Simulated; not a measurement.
## LiMnO2: equation of state with PBE

The system is LiMnO2.

```
CELL_PARAMETERS angstrom
2.87343 0.00000 0.00000
-1.43672 2.48846 0.00000
0.00000 0.00000 5.14332
ATOMIC_POSITIONS crystal
Mn 0.33333 0.66667 0.98142
O 0.00000 0.00000 0.78483
O 0.66667 0.33333 0.20684
Li 0.00000 0.00000 0.41832
```

The cell comes from a database or a generator and needn't be the stable form of this composition.

```yaml
Program: an electronic-structure code
Task: equation of state
Functional: PBE
Potentials_or_basis: built-in PAW
Cutoff: 420 eV
Density_cutoff: 1680 eV
k_mesh: 11 × 11 × 5
Occupations: fermi-dirac, width 0.05 eV
Spin: collinear spin, ferromagnetic start
Starting_moments: "[4.0, 0.0, 0.0, 0.0] μB"
```

```
Equilibrium volume                        : 9.08 Å³/atom
Bulk modulus at fixed shape and positions : 179 GPa
Pressure derivative of the bulk modulus   : 4.5
```

Energy against volume, from the lowest point:
| volume (Å³/atom) | energy (meV/atom) |
| --- | --- |
| 8.643 | 12.77 |
| 8.826 | 3.96 |
| 9.010 | 0.00 |
| 9.194 | 0.44 |
| 9.378 | 4.72 |
| 9.562 | 12.53 |
| 9.746 | 23.46 |

All runs of the series together: 3.1 min on 2 threads of Intel(R) Xeon(R) Processor @ 2.50GHz (Skylake/Cascade Lake), on a shared host.

Caveat: the cell was scaled at fixed shape and fractional positions, which overstates the stiffness of a crystal with free parameters, most of all of layers and chains.
